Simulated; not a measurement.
CaCl2 (P4_2/mnm) from a database structure, relaxed with r2SCAN, was run in a plane-wave code under altered settings. All numbers are computed, without spin polarisation but where a row says otherwise.

```
CELL_PARAMETERS angstrom
6.40524 0.00000 0.00000
0.00000 6.40524 0.00000
0.00000 0.00000 4.16439
ATOMIC_POSITIONS crystal
Ca 0.50000 0.50000 0.50000
Ca 0.00000 0.00000 0.00000
Cl 0.69708 0.69708 0.00000
Cl 0.80292 0.19708 0.50000
Cl 0.30292 0.30292 0.00000
Cl 0.19708 0.80292 0.50000
```

The base run's other keys:
```yaml
kpoints:
  mp_grid: { grid: [4, 4, 4] }
hamiltonian:
  xc: r2scan
scf:
  occupations: { method: fixed }
  n_extra_bands: 5
```

It takes 6 iterations with 4339 plane waves at 500 eV and 18 k points, and leaves a mean stress of 0.00 GPa. The gap over this mesh is 5.917 eV. It ran on 4 threads of Intel(R) Xeon(R) Processor @ 2.50GHz (Skylake/Cascade Lake), on a shared host.

Outcomes, with energy and stress as changes against the base:
```
                                 setting            outcome  ΔF (meV/atom)  Δ mean stress (GPa)  gap on the mesh (eV)  iterations  wall time
                        basis.xc_grid: 1          converged           -0.1                 0.00                 5.917           6      6.8 s
 scf.occupations: methfessel_paxton 0.05          converged            0.0                 0.00                 5.917           6      8.7 s
                      basis.ecutwfc: 200  converged, warned           +666                +0.83                 6.152           7        4 s
      kpoints.mp_grid.shift: [0, 0, 0.5]          converged           -0.1                 0.00                 6.169           6      7.2 s
          scf.occupations: gaussian 0.05          converged            0.0                 0.00                 5.917           6      9.5 s
                      basis.ecutwfc: 900          converged           -1.1                 0.00                 5.918           6       24 s
      scf.occupations: fermi_dirac 0.001          converged            0.0                 0.00                 5.917           6      9.6 s
                    scf.n_extra_bands: 1          converged            0.0                 0.00                 5.917           6      8.8 s
                      scf.mixing.ndim: 2          converged            0.0                 0.00                 5.917           6        9 s
                   scf.n_extra_bands: 24          converged            0.0                 0.00                 5.917           6       10 s
                  basis.ecutrho_ratio: 8          converged            0.0                 0.00                 5.917           6       13 s
magnetization.initial_magnetization: 0.5            refused              –                    –                     –           –     0.31 s
```
A dash marks a value that wasn't obtained or can't be compared. Stress is positive in compression. The base took 8.5 s.

- basis.ecutwfc: 200. 1105 plane waves in place of 4339. The free energy moves by +666 meV an atom, the mean stress by +0.83 GPa and the gap on the mesh by +0.235 eV (to 6.152). The basis is too small: these are errors of the cutoff. Warned: cutoff below recommended.
- kpoints.mp_grid.shift: [0, 0, 0.5]. The free energy moves by -0.1 meV an atom, the mean stress by 0.00 GPa and the gap on the mesh by +0.252 eV (to 6.169). The gap changes mostly because other points are sampled; a mesh that misses a band edge overestimates it.
- basis.ecutwfc: 900. 10501 plane waves in place of 4339. The free energy moves by -1.1 meV an atom, the mean stress by 0.00 GPa and the gap on the mesh by 0.000 eV (to 5.918). The base cutoff was converged to that degree.
- magnetization.initial_magnetization: 0.5. The program doesn't start. Error: inconsistent input (scf.occupations.method, magnetization): a σ = 0 step fill (method: fixed, or a smearing width below the step floor) with no hard lock on the total moment puts the same N_el/2 bands in each spin channel, which gives a total moment of zero, but the starting moments sum to +0.5000 μB […]

Within 1 meV an atom, 0.1 GPa and 0.005 eV of the base stay: basis.xc_grid: 1; scf.occupations: methfessel_paxton 0.05; scf.occupations: gaussian 0.05; scf.occupations: fermi_dirac 0.001; scf.n_extra_bands: 1; scf.mixing.ndim: 2; scf.n_extra_bands: 24; basis.ecutrho_ratio: 8.
